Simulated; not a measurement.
A plane-wave DFT run (scalar-relativistic PAW potentials unless the input names others): input and command.

```yaml
crystal:
  lattice:
    - [2.7861568134, -7.0e-09, 0.0001969085]
    - [-7.0e-09, 2.7861568134, 0.0001969085]
    - [13.9301398075, 13.9301398075, 20.5722063917]
  atoms:
    - { symbol: Pt, position: [0.4236288184, 0.4236288184, 0.0152437] }
    - { symbol: Pt, position: [0.4141640167, 0.4141640167, 0.1171920893] }
    - { symbol: Pt, position: [0.4325156516, 0.4325156516, 0.2135292705] }
    - { symbol: Pt, position: [0.4508672865, 0.4508672865, 0.3098664517] }
    - { symbol: Pt, position: [0.4414024848, 0.4414024848, 0.411814841] }
    - { symbol: Ti, position: [0.4902426382, 0.4902426382, 0.5020089216] }
    - { symbol: Ti, position: [0.4748660748, 0.4748660748, 0.6050721411] }
    - { symbol: Ti, position: [0.4325156516, 0.4325156516, 0.7135292705] }
    - { symbol: Ti, position: [0.3901652284, 0.3901652284, 0.8219863999] }
    - { symbol: Ti, position: [0.374788665, 0.374788665, 0.9250496194] }
basis:
  ecutwfc: 500
  xc_grid: 1
kpoints:
  mp_grid: { grid: [12, 12, 2] }
hamiltonian:
  xc: r2scan
  dispersion: d3bj
scf:
  occupations: { method: cold, width: 0.05 }
output:
  forces: true
  eigenvalues: true
  stress: true
```

```bash
dft run input.yaml --threads 2 --pin off --max-ram 5120MiB --backend cpu --events-out ev --progress --plain --runs-dir out
```

Abridged log:
```
Warning: the engine holds no damping parameters fitted to this dispersion correction and functional, so the run takes those fitted to r2scan beside the three-body term, which d3bj leaves out (hamiltonian.dispersion, under Limitations)
Basis set: ecut = 500 eV, 3995 PW (Γ)
Bands: 90, of which v1, the nominal top of the filled ones, is band 75 counted from 1 (74 counted from 0)
Symmetry: 4 space group operations
k-points: 86 of 288
SCF iter   1: F=—  HF=-75211.213493 eV  |F-HF|=—  |Δ(HF+E_count)|=         —  Δρ=2.91e-2  dr2=8.08e0  dr2_τ=1.56e-1  ethr=1.77e-3  ⟨swp⟩=4.4  Hψ=24368  notcnv=0  defer=26
SCF iter   2: F=—  HF=-75211.296818 eV  |F-HF|=—  |Δ(HF+E_count)|=   8.33e-2  S|Δr|=    0.00e0  Δρ=3.13e-2  dr2=1.01e1  dr2_τ=2.38e-1  ethr=1.77e-3  ⟨swp⟩=2.0  Hψ=10221  notcnv=0  defer=698
SCF iter   3: F=—  HF=-75211.158042 eV  |F-HF|=—  |Δ(HF+E_count)|=   1.39e-1  S|Δr|=    0.00e0  Δρ=7.66e-3  dr2=1.25e0  dr2_τ=4.79e-3  ethr=1.77e-3  ⟨swp⟩=2.1  Hψ=8870  notcnv=0  defer=703
SCF iter   4: F=—  HF=-75211.144417 eV  |F-HF|=—  |Δ(HF+E_count)|=   1.36e-2  S|Δr|=    0.00e0  Δρ=8.32e-3  dr2=2.25e0  dr2_τ=1.93e-2  ethr=8.36e-4  ⟨swp⟩=2.0  Hψ=8556  notcnv=0  defer=703
SCF iter   5: F=—  HF=-75211.140585 eV  |F-HF|=—  |Δ(HF+E_count)|=   3.83e-3  S|Δr|=    0.00e0  Δρ=6.60e-3  dr2=5.19e-1  dr2_τ=3.97e-3  ethr=8.36e-4  ⟨swp⟩=1.5  Hψ=8077  notcnv=0  defer=679
SCF iter   6: F=—  HF=-75211.130802 eV  |F-HF|=—  |Δ(HF+E_count)|=   9.78e-3  S|Δr|=    0.00e0  Δρ=1.20e-3  dr2=1.72e-2  dr2_τ=3.57e-4  ethr=3.46e-4  ⟨swp⟩=2.0  Hψ=7958  notcnv=0  defer=683
SCF iter   7: F=—  HF=-75211.130913 eV  |F-HF|=—  |Δ(HF+E_count)|=   1.12e-4  S|Δr|=    0.00e0  Δρ=8.42e-4  dr2=4.37e-3  dr2_τ=3.27e-4  ethr=1.14e-5  ⟨swp⟩=1.1  Hψ=7157  notcnv=0  defer=685
SCF iter   8: F=—  HF=-75211.130854 eV  |F-HF|=—  |Δ(HF+E_count)|=   5.91e-5  S|Δr|=    0.00e0  Δρ=2.53e-4  dr2=3.02e-4  dr2_τ=9.05e-6  ethr=2.91e-6  ⟨swp⟩=1.2  Hψ=7134  notcnv=0  defer=685
SCF iter   9: F=—  HF=-75211.130901 eV  |F-HF|=—  |Δ(HF+E_count)|=   4.64e-5  S|Δr|=    0.00e0  Δρ=3.24e-4  dr2=3.84e-4  dr2_τ=1.57e-5  ethr=2.01e-7  ⟨swp⟩=2.0  Hψ=9081  notcnv=0  defer=685
SCF iter  10: F=—  HF=-75211.130882 eV  |F-HF|=—  |Δ(HF+E_count)|=   1.88e-5  S|Δr|=    0.00e0  Δρ=1.06e-4  dr2=2.20e-4  dr2_τ=1.37e-6  ethr=2.01e-7  ⟨swp⟩=2.0  Hψ=8160  notcnv=0  defer=685
SCF iter  11: F=—  HF=-75211.130893 eV  |F-HF|=—  |Δ(HF+E_count)|=   1.16e-5  S|Δr|=    0.00e0  Δρ=2.44e-5  dr2=3.16e-6  dr2_τ=1.08e-7  ethr=1.47e-7  ⟨swp⟩=1.0  Hψ=7075  notcnv=0  defer=685
SCF iter  12: F=—  HF=-75211.131028 eV  |F-HF|=—  |Δ(HF+E_count)|=   1.35e-4  S|Δr|=    0.00e0  Δρ=1.37e-5  dr2=1.03e-6  dr2_τ=7.54e-8  ethr=2.11e-9  ⟨swp⟩=1.6  Hψ=8174  notcnv=0  defer=687
SCF iter  13: F=—  HF=-75211.131028 eV  |F-HF|=—  |Δ(HF+E_count)|=   1.55e-7  S|Δr|=    0.00e0  Δρ=6.47e-6  dr2=1.28e-6  dr2_τ=1.08e-8  ethr=6.88e-10  ⟨swp⟩=2.0  Hψ=9373  notcnv=0  defer=687
SCF iter  14: F=—  HF=-75211.131028 eV  |F-HF|=—  |Δ(HF+E_count)|=   1.97e-8  S|Δr|=    0.00e0  Δρ=5.16e-6  dr2=6.27e-7  dr2_τ=6.33e-9  ethr=6.88e-10  ⟨swp⟩=1.0  Hψ=7053  notcnv=0  defer=687
SCF iter  15: F=-75211.131028 eV  HF=-75211.131028 eV  |F-HF|=5.87e-8  |Δ(HF+E_count)|=   1.24e-8  S|Δr|=    0.00e0  Δρ=2.19e-6  dr2=4.66e-8  dr2_τ=1.17e-9  ethr=6.67e-11  ⟨swp⟩=7.1  Hψ=27176  notcnv=0
SCF 1 converged in 15 iterations: F = -75211.131028 eV  dr2 = 4.66e-8
SCF converged after 15 iterations
Stability not checked: this state was not tested for a lower state beside it, because cold or Methfessel-Paxton smearing, or corrected tetrahedra, fill the levels in a way that the test cannot read (fill_not_monotonic; see scf.lower_state_search)
Free energy (F): -75211.131028 eV
Harris-Foulkes:  -75211.131028 eV  (|F-HF|=5.87e-8)
Internal energy: -75211.131798 eV  (E = F + TS)
E sigma→0 (E₀):  -75211.131285 eV
Entropy (-TS):   0.000770 eV (0.077 meV/atom)
Fermi energy:    18.114923 eV
Step filling:    the computed levels leave a gap of 0.0001 eV = 0.0 smearing widths at the electron count; against every level under it full and every level over it empty, smearing changes F+E_penalty+E_count by +0.774 meV and its σ→0 estimate by +0.517 meV
  E_disp       = -3.278537  (pairwise vdW)
--- Forces (eV/Å), atoms counted from 1 ---
  atom   1  Pt     0.00045635     0.00045635     0.02521810
  atom   2  Pt     0.00050098     0.00050098     0.00841596
  atom   3  Pt     0.00000000     0.00000000     0.00000000
  atom   4  Pt    -0.00050098    -0.00050098    -0.00841596
  atom   5  Pt    -0.00045635    -0.00045635    -0.02521810
  atom   6  Ti    -0.00079823    -0.00079823    -0.00729879
  atom   7  Ti    -0.00265855    -0.00265855    -0.04980715
  atom   8  Ti     0.00000000     0.00000000     0.00000000
  atom   9  Ti     0.00265855     0.00265855     0.04980715
  atom  10  Ti     0.00079823     0.00079823     0.00729879
--- Stress (GPa, compression-positive) ---
       -1.556265       0.042544      -0.002597
        0.042544      -1.556265      -0.002597
       -0.002597      -0.002597      -3.305925
  P = ⅓ Tr σ = -2.1395 GPa (-21.395 kbar)
```

Apart from outputs, empty bands and the relaxation, which only the reference makes, the input differs from a reference run on usual settings in scf.occupations.method: "gaussian" → "cold"; scf.occupations.width: 0.1 → 0.05; hamiltonian.dispersion: not typed → "d3bj"; basis.xc_grid: not typed → 1. The reference, at the same geometry, ended its own course with pressure 1.24 GPa, largest force 0.003 eV/Å, no gap on the mesh. This run converged in 15 SCF iterations with an energy at zero smearing 328 meV/atom below the reference's (the Hamiltonian itself differs), pressure -2.14 GPa, largest force 0.050 eV/Å, no gap on the mesh.

Time: 79 s on 2 threads of Intel(R) Xeon(R) Platinum 8375C CPU @ 2.90GHz (Ice Lake) (shared host), peak memory 1.3 GiB.